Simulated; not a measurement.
# Co2N (Pnnm): tuning threads

Aim: find the choice of threads that runs Co2N fastest, at PBE. This setting moves, with any that are tied to it; all else stays.

Program: an electronic-structure code. These are calculated values, not measurements. Logs are shortened: lines on timing, memory, paths and dates and some standing lists are left out, and cuts for length are marked.

**1. Starting point**

It takes space group Pnnm (No. 58, orthorhombic). Conventional cell: a = 4.344 Å, b = 4.606 Å, c = 2.854 Å, α = 90.00°, β = 90.00°, γ = 90.00°. Co (site symmetry m) has 3 N at 1.88 to 1.94 Å as nearest neighbours. N (site symmetry 2/m) is surrounded by 6 Co at 1.88 to 1.94 Å.

**2. With threads 56**

The input, input.yaml:

```yaml
crystal:
  lattice:
    - [4.3443, 0.0, 0.0]
    - [0.0, 4.6056, 0.0]
    - [0.0, 0.0, 2.8535]
  atoms:
    - { symbol: Co, position: [0.761, 0.175, 0.5], spin: 2.0 }
    - { symbol: Co, position: [0.261, 0.325, 0.0], spin: 2.0 }
    - { symbol: Co, position: [0.239, 0.825, 0.5], spin: 2.0 }
    - { symbol: Co, position: [0.739, 0.675, 0.0], spin: 2.0 }
    - { symbol: "N", position: [0.5, 0.5, 0.5] }
    - { symbol: "N", position: [0.0, 0.0, 0.0] }
kpoints:
  mp_grid: { grid: [6, 6, 9] }
scf:
  occupations: { method: fermi_dirac, width: 0.05 }
hamiltonian:
  xc: pbe
  pseudopotentials: { kind: all_electron, lapw: { basis_error: 0.002 } }
magnetization:
  spin_polarized: true
output:
  forces: true
  stress: true
  eigenvalues: true
```

Potentials or basis: all-electron LAPW, scalar-relativistic.

On the command line:

```bash
$ dft run input.yaml --threads 56 --pin off --max-ram 65536MiB --backend cpu --events-out ev --progress --plain --runs-dir out
```

Run time: 20 s. Hardware: 56 threads of Arm Neoverse N1, host not shared; peak memory 2.9 GiB.

Results (log left out):

```yaml
Free_energy: -154650.0107 eV
Pressure: -10.5 GPa
Largest_force: 0.314 eV/Å
Band_gap_on_the_k_mesh: none (metal or under the smearing width)
Net_moment: 0.00 μB per cell
Absolute_moment: 0.00 μB per cell
```

**3. With threads 32**

input.yaml is that of step 2.

Potentials or basis: all-electron LAPW, scalar-relativistic.

On the command line:

```bash
$ dft run input.yaml --threads 32 --pin off --max-ram 65536MiB --backend cpu --events-out ev --progress --plain --runs-dir out
```

Run time: 28 s. Hardware: 32 threads of Arm Neoverse N1, host not shared; peak memory 2.3 GiB.

It converged, with:

```yaml
Free_energy: -154650.0107 eV
Pressure: -10.5 GPa
Largest_force: 0.314 eV/Å
Band_gap_on_the_k_mesh: none (metal or under the smearing width)
Net_moment: 0.00 μB per cell
Absolute_moment: 0.00 μB per cell
```

**4. With threads 16**

input.yaml is that of step 3.

On the command line:

```bash
$ dft run input.yaml --threads 16 --pin off --max-ram 65536MiB --backend cpu --events-out ev --progress --plain --runs-dir out
```

Run time: 50 s. Hardware: 16 threads of Arm Neoverse N1, host not shared; peak memory 1.8 GiB.

The run converged. Its results:

* Free energy: -154650.0107 eV
* Pressure: -10.5 GPa
* Largest force: 0.314 eV/Å
* Band gap on the k mesh: none (metal or under the smearing width)
* Net moment: 0.00 μB per cell
* Absolute moment: 0.00 μB per cell

**5. With threads 8**

input.yaml is that of step 4.

On the command line:

```bash
$ dft run input.yaml --threads 8 --pin off --max-ram 65536MiB --backend cpu --events-out ev --progress --plain --runs-dir out
```

Wall time 94 s (8 threads of Arm Neoverse N1, host not shared); peak memory 1.6 GiB.

Results (log left out):

- Free energy: -154650.0107 eV
- Pressure: -10.5 GPa
- Largest force: 0.314 eV/Å
- Band gap on the k mesh: none (metal or under the smearing width)
- Net moment: 0.00 μB per cell
- Absolute moment: 0.00 μB per cell

**6. With threads 4**

input.yaml is that of step 5.

Potentials or basis: all-electron LAPW, scalar-relativistic.

On the command line:

```bash
$ dft run input.yaml --threads 4 --pin off --max-ram 65536MiB --backend cpu --events-out ev --progress --plain --runs-dir out
```

The log of the run:

```text
Warning: RAYON_NUM_THREADS=56 ignored (pool sized by the plan → 4); use --threads N
LAPW: plane waves up to 10.478 Å⁻¹, error target 2.0e-3 eV per atom; small_component_spin mean_spin; N in spheres of 0.823 Å, 7 of its electrons in bands, Dirac shells []; Co in spheres of 1.055 Å, 17 of its electrons in bands, Dirac shells [] (how accurate: hamiltonian.pseudopotentials.lapw.basis_error, Limitations)
Engine: dft, aarch64-unknown-linux-gnu
Pseudopotentials: kind: all_electron
Pseudopotential: Co, LAPW, valence charge 17, lapw/all_electron/scalar/gaussian/Co, Koelling and Harmon's equation, gaussian nucleus
Pseudopotential: N, LAPW, valence charge 7, lapw/all_electron/scalar/gaussian/N, Koelling and Harmon's equation, gaussian nucleus
Functional definition: PBE
  parameter kappa = 0.804
  parameter beta = 0.06672455060314922
  exchange = pbe_x(kappa = kappa, mu = beta*pi^2/3)
  correlation = pbe_c(beta = beta)
Crystal: 6 atoms, lattice volume = 57.093 Å³
Basis set: ecut = 418.3150680817673 eV, 1105 PW (Γ), exchange–correlation at level 2
Bands: 54, of which v1, the nominal top of the filled ones, is band 41 counted from 1 (40 counted from 0)
Symmetry: 8 space group operations
Space group: Pnnm (ITA 58), of the structure as read, at distance tolerance 3.9e-5 Å
Magnetic group: BNS 58.393 (UNI 491), of the structure as read, at distance tolerance 3.9e-5 Å
k-points: 80 of 324
Non-local potential: Co, projectors of the file, none
Non-local potential: N, projectors of the file, none
Initial density: superposition of atomic densities (chi_scale 0.1, normalization cell, long waves kept (reshape's long-wave potential 0.00 eV rms))
Starting moments: Σ|m| = 8 μB on 4 of 6 sites
Initial wavefunctions: plane waves of lowest kinetic energy (no species holds an atomic orbital)
Functional: x = pbe(κ = 0.804, μ = 0.2195149727645171), c = pbe(β = 0.06672455060314922)
[... 26 lines left out ...]
SCF converged after 18 iterations
Magnetization: 0.0000 μB (41.0000 up, 41.0000 down)
Absolute magnetization: 0.0000 μB (∫|ρ↑−ρ↓|)
Spin contamination: 0.0000 ħ² per cell (⟨S²⟩ above its minimum at these occupations)
Per-site moments (μB) at R_I (Å): [(1.96800266394348e-6, 1.0549643082071405), (1.96800266394348e-6, 1.0549643082071405), (1.96800266394348e-6, 1.0549643082071405), (1.96800266394348e-6, 1.0549643082071405), (-7.291208570237018e-8, 0.8228306014341943), (-7.291208570237018e-8, 0.8228306014341943)]
Free energy (F): -154650.010657 eV
Harris-Foulkes:  -154650.010657 eV  (|F-HF|=1.16e-10)
Internal energy: -154649.959802 eV  (E = F + TS)
E sigma→0 (E₀):  -154649.985229 eV
Entropy (-TS):   -0.050855 eV (-8.476 meV/atom)
Fermi energy:    17.348011 eV
--- Per-component energies (eV) ---
  E_band       = -2449.676002
  E_kinetic    = 156886.101186
  E_xc         = -6872.037857
  E_electrostatic = -304664.023131  (all electrons and nuclei)
  E_smearing   = -0.050855  (= −TS)
  E_closure    = 0.000000  (closes the sum)
  E_atoms      = -154600.642080  (free atoms, spherical and without spin; not in F)
  Σ components = -154650.010657   (vs F -154650.010657, Δ=0.00e0)
  Basis errors (estimates in eV, not in F): energy 8.1e-4 per atom: plane waves 7.5e-4 (4.4e-4 summed), levels above the bands 9.6e-99, relativity 6.1e-8, radial functions 5.9e-5, core shells 1.5e-7; eigenvalues (radial functions only) 3.3e-6; not estimated: angular momenta, meshes, grids; target (lapw.basis_error) 2.0e-3; muffin-tin radii N 0.823 Å, Co 1.055 Å
--- Forces (eV/Å), atoms counted from 1 ---
  atom   1  Co     0.30769407    -0.06209788    -0.00000000
  atom   2  Co     0.30769407     0.06209788    -0.00000000
  atom   3  Co    -0.30769407     0.06209788     0.00000000
  atom   4  Co    -0.30769407    -0.06209788     0.00000000
  atom   5  N     -0.00000000     0.00000000     0.00000000
  atom   6  N     -0.00000000     0.00000000    -0.00000000
  max |Σ_I F_I| component: 5.55e-17 eV/Å
--- Stress (GPa, compression-positive) ---
      -10.870651      -0.000000      -0.000000
       -0.000000     -10.213119       0.000000
       -0.000000       0.000000     -10.516766
  P = ⅓ Tr σ = -10.5335 GPa (-105.335 kbar)
--- Band table (eV; the first three rows and the last of 160) ---
  k-point 0 ↑: bands = ["-361.5070", "-361.5070", "-77.6932", "-77.6739", "-77.6725", "-77.6670", "-41.4256", "-41.3184", "-41.3079", "-41.3007", "-41.0439", "-41.0037", "-41.0003", "-40.9781", "-40.6882", "-40.6127", "-40.6104", "-40.5844", "-0.4407", "1.0068", "9.4317", "9.5241", "10.7604", "11.0356", "11.4843", "12.6116", "12.7949", "13.7784", "15.3149", "15.4502", "15.4566", "15.5228", "15.7053", "15.7719", "15.8150", "15.9371", "16.1203", "16.9736", "17.0515", "17.1559", "17.3477", "17.5044", "17.8198", "18.0110", "18.2976", "18.9106", "19.5218", "20.3836", "26.0460", "26.8862", "27.0828", "28.2793", "29.3594", "29.4194"]
  k-point 1 ↑: bands = ["-361.5070", "-361.5070", "-77.6920", "-77.6735", "-77.6722", "-77.6675", "-41.4214", "-41.3172", "-41.3074", "-41.3040", "-41.0470", "-41.0086", "-41.0054", "-40.9852", "-40.6846", "-40.6126", "-40.6104", "-40.5871", "-0.3231", "1.0419", "9.5826", "9.6685", "10.4964", "11.0550", "11.4825", "12.2715", "12.8011", "14.0602", "15.0889", "15.1986", "15.2692", "15.5151", "15.6339", "15.8567", "15.9018", "15.9907", "16.3163", "16.7639", "16.8719", "17.1514", "17.6098", "17.6180", "17.8632", "18.3441", "18.5135", "18.9317", "19.4443", "20.4090", "26.0335", "26.9987", "27.0039", "28.5020", "28.8666", "29.8187"]
  k-point 2 ↑: bands = ["-361.5070", "-361.5070", "-77.6889", "-77.6725", "-77.6714", "-77.6689", "-41.4093", "-41.3141", "-41.3135", "-41.3062", "-41.0540", "-41.0208", "-41.0183", "-41.0038", "-40.6745", "-40.6123", "-40.6105", "-40.5950", "0.0006", "1.1243", "9.9353", "9.9908", "10.0496", "11.0971", "11.2742", "11.4680", "13.2426", "14.4669", "14.6680", "14.7362", "15.0559", "15.1219", "15.8448", "16.0570", "16.0856", "16.1720", "16.5080", "16.6347", "16.7479", "17.0594", "17.3806", "17.7622", "18.2600", "18.5685", "18.9622", "19.0163", "19.6074", "20.7372", "25.9798", "26.6243", "26.7536", "28.0404", "28.0600", "29.3350"]
  k-point 79 ↓: bands = ["-361.5070", "-361.5070", "-77.6752", "-77.6752", "-77.6722", "-77.6722", "-41.3695", "-41.3695", "-41.3042", "-41.3042", "-41.0514", "-41.0514", "-41.0412", "-41.0412", "-40.6307", "-40.6307", "-40.6077", "-40.6077", "1.0246", "1.0246", "9.5626", "9.5626", "10.5410", "10.5410", "11.1042", "11.1042", "14.2424", "14.2424", "14.6933", "14.6933", "15.1107", "15.1107", "15.7694", "15.7694", "16.5921", "16.5921", "16.6255", "16.6255", "16.8765", "16.8765", "17.2676", "17.2676", "18.2846", "18.2846", "18.5357", "18.5357", "22.5613", "22.5613", "24.6021", "24.6021", "25.0779", "25.0779", "28.4519", "28.4519"]
```

It took 3 min on 4 threads of Arm Neoverse N1, host not shared; peak memory 1.5 GiB.

Results:

| Quantity | Value |
| --- | --- |
| Free energy | -154650.0107 eV |
| Pressure | -10.5 GPa |
| Largest force | 0.314 eV/Å |
| Band gap on the k mesh | none (metal or under the smearing width) |
| Net moment | 0.00 μB per cell |
| Absolute moment | 0.00 μB per cell |

**7. Summary**

```csv
threads,energy less the last converged row (meV/atom),SCF cycles,wall time (s),peak memory (GiB)
56,0.00,18,20,2.9
32,0.00,18,28,2.3
16,0.00,18,50,1.8
8,0.00,18,94,1.6
4,0.00,18,180,1.5
```

Fastest here: 56 (20 s); slowest of those that converged: 4 (180 s). These are single runs, one after another on one machine, so differences under about a fifth mean little.

Caveats: the starting moments collapsed, and a magnetic state may lie lower; the starting moments weren't kept.
